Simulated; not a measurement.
**Calculated with an electronic-structure code: YP, relaxation**

The input file (plane waves):

```yaml
crystal:
  lattice:
    - [0.0, 2.83895, 2.83895]
    - [2.83895, 0.0, 2.83895]
    - [2.83895, 2.83895, 0.0]
  atoms:
    - { symbol: "Y", position: [0.5, 0.5, 0.5] }
    - { symbol: P, position: [0.0, 0.0, 0.0] }
  symmetry: { tolerance: 0.0003 }
kpoints:
  mp_grid: { grid: [8, 8, 8], shift: [0, 0, 0] }
magnetization:
  spin_polarized: false
scf:
  occupations: { method: fermi_dirac, width: 0.0293 }
  lower_state_search: "off"
hamiltonian:
  pseudopotentials: { kind: paw }
  xc: pbesol
basis:
  ecutwfc: 420
  fft_grid_basis: typed
relax:
  max_steps: 80
  cell: { p_target: 20.0 }
output:
  forces: true
  stress: true
  eigenvalues: true
  bader: true
  populations: true
  elf: true
  write_potential: true
  volumetric_format: npy
  dos:
    e_range: [-12, 8]
    de: 0.05
    projected: { site_lists: { P: [P], "Y": ["Y"] } }
  write_density: true
checkpoint:
  read: saved_state
```

The command:

```bash
dft run input.yaml --threads 2 --pin off --max-ram 3584MiB --backend cpu --events-out ev --progress --plain --runs-dir out
```

Origin of the cell: a database entry, scaled a little.

The saved state is a converged single point of the same cell.

Steps («new basis» is an SCF on plane waves selected anew at the same cell):

```json
{"step": "1", "ΔH (meV/atom)": "0.0", "max force component (eV/Å)": "0.000", "P (GPa)": "-3.40", "volume (Å³)": "45.76", "SCF iterations": "4", "step was": "accepted"}
{"step": "2", "ΔH (meV/atom)": "-325.2", "max force component (eV/Å)": "0.000", "P (GPa)": "12.58", "volume (Å³)": "39.39", "SCF iterations": "6", "step was": "accepted"}
{"step": "3", "ΔH (meV/atom)": "-347.0", "max force component (eV/Å)": "0.000", "P (GPa)": "21.98", "volume (Å³)": "37.00", "SCF iterations": "5", "step was": "accepted"}
{"step": "4", "ΔH (meV/atom)": "-348.3", "max force component (eV/Å)": "0.000", "P (GPa)": "19.90", "volume (Å³)": "37.48", "SCF iterations": "4", "step was": "accepted"}
{"step": "5", "ΔH (meV/atom)": "-348.4", "max force component (eV/Å)": "0.000", "P (GPa)": "20.00", "volume (Å³)": "37.46", "SCF iterations": "3", "step was": "accepted"}
{"step": "6", "ΔH (meV/atom)": "-348.1", "max force component (eV/Å)": "0.000", "P (GPa)": "19.99", "volume (Å³)": "37.46", "SCF iterations": "4", "step was": "new basis"}
```

Before:

Space group Fm-3m (No. 225); the run's cell has a = 4.015 Å, b = 4.015 Å, c = 4.015 Å, α = 60.00°, β = 60.00°, γ = 60.00°. Shortest distances: P–Y 2.84 Å.

The relaxed structure.

Space group Fm-3m (No. 225); the run's cell has a = 3.756 Å, b = 3.756 Å, c = 3.756 Å, α = 60.00°, β = 60.00°, γ = 60.00°. Shortest distances: P–Y 2.66 Å.

```
CELL_PARAMETERS angstrom
0.00000 2.65566 2.65566
2.65566 0.00000 2.65566
2.65566 2.65566 0.00000
ATOMIC_POSITIONS crystal
Y 0.50000 0.50000 0.50000
P 0.00000 0.00000 0.00000
```

```yaml
Enthalpy_lowered_by: 348.1 meV/atom
Volume_change: -18.15 %
Final_pressure: 19.99 GPa
Relaxation_steps_listed: 6
```

Caveats: the relaxation held the start's symmetry, so the end may be a saddle point.

Time: 9.6 s on 2 threads of Arm Neoverse V2, on a shared host, peak memory 0.31 GiB, from a saved density.
